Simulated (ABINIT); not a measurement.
Crystal: Sr3SnO.

```
CELL_PARAMETERS angstrom
5.12000 0.00000 0.00000
0.00000 5.12000 0.00000
0.00000 0.00000 5.12000
ATOMIC_POSITIONS crystal
Sn 0.00000 0.00000 0.00000
Sr 0.50000 0.50000 0.00000
Sr 0.50000 0.00000 0.50000
Sr 0.00000 0.50000 0.50000
O 0.50000 0.50000 0.50000
```

Base run:

* Program: ABINIT 10.8.3 (patched build)
* Functional: RPBE
* Potentials or basis: JTH PAW PBE v2.0
* Cutoff: 626 eV
* k mesh: 5 × 5 × 5
* Occupations: fermi-dirac, width 0.05 eV
* Spin: no spin polarisation

Its results: band gap on the k mesh none (metal or under the smearing width); pressure 3.1 GPa.

After a change of settings the same cell gave: band gap on the k mesh none (metal or under the smearing width); pressure -2.8 GPa. Which change was it?
A. functional from RPBE to PBE; potentials or basis from JTH PAW PBE v2.0 to JTH PAW PBE v2.0 sp; valence electrons from 50 to 40
B. functional from RPBE to PBE; k mesh from 5 × 5 × 5 to 4 × 4 × 4
C. functional from RPBE to PBEsol; k mesh from 5 × 5 × 5 to 4 × 4 × 4
D. functional from RPBE to LDA-VWN; potentials or basis from JTH PAW PBE v2.0 to JTH PAW LDA v2.0 sp; valence electrons from 50 to 40

D.

Caveats: spin-orbit coupling is left out, which moves the levels of the heavy elements; the PAW data sets were made with another functional, which shifts forces and pressure a little (some runs); this set keeps more shells in the core, which shifts pressures and gaps (some runs).

Run times: 8 timed runs behind this (inputs of 5 atoms) took 42 s to 5.9 min of wall time each (median 3.1 min), on one thread of Arm Neoverse V1. For example: PBEsol single point (2 runs), 42 to 73 s each; PBE single point, 64 s; PBE band structure, 3.1 min; LDA-VWN band structure, 3.7 min; RPBE band structure (2 runs), 3.1 to 5.9 min each. Each time covers all that its run computed. The hosts were shared with other jobs, which can slow a run.
